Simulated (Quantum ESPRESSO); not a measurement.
TaRu under changes of volume

One of the cells (15.794 Å³/atom); the others are scaled copies at fixed shape and fractional positions:

```
CELL_PARAMETERS angstrom
3.05300 0.00000 0.00000
0.00000 3.05300 0.00000
0.00000 0.00000 3.38900
ATOMIC_POSITIONS crystal
Ta 0.50000 0.50000 0.50000
Ru 0.00000 0.00000 0.00000
```

```yaml
Program: Quantum ESPRESSO 7.5
Functional: PBEsol
Potentials_or_basis: GBRV 1.5 PBEsol
Cutoff: 762 eV
Density_cutoff: 6095 eV
k_mesh: 9 × 9 × 8
Occupations: fermi-dirac, width 0.05 eV
Spin: no spin polarisation
```

| volume (Å³/atom) | energy over the lowest point (meV/atom) | pressure (GPa) |
| --- | --- | --- |
| 14.846 | 23.70 | 12.5 |
| 15.162 | 5.70 | 5.9 |
| 15.478 | 0.00 | 0.0 |
| 15.794 | 5.34 | -5.3 |
| 16.110 | ? | ? |
| 16.426 | 44.75 | -14.4 |
| 16.742 | 76.91 | -18.2 |

Question: What does the run at 16.110 Å³/atom give?

Answer: Energy over the lowest point 20.59 meV/atom; pressure -10.1 GPa.

Worked out: A Birch-Murnaghan fit of order 3 (a polynomial in V^(-2/3)) to the other rows has its minimum at 15.48 Å³/atom with B0 = V·E''(V) = 274 GPa and B' = 4.3 at fixed shape and positions, which overstates the stiffness. It gives 20.59 meV/atom at 16.110 Å³/atom, against the run's 20.59, and -dE/dV = -10.1 GPa, against -10.1.

Energies are extrapolated to zero smearing.

Cost: 7 timed runs behind this (PBEsol single point; inputs of 2 atoms) took 14 to 15 s of wall time each (median 15 s), on 2 MPI ranks of Intel Xeon 6975P-C (Granite Rapids). Launch command: `OMP_NUM_THREADS=1 mpirun -n 2 pw.x -nk 2 -in pw.in > pw.out`. The hosts were shared with other jobs.
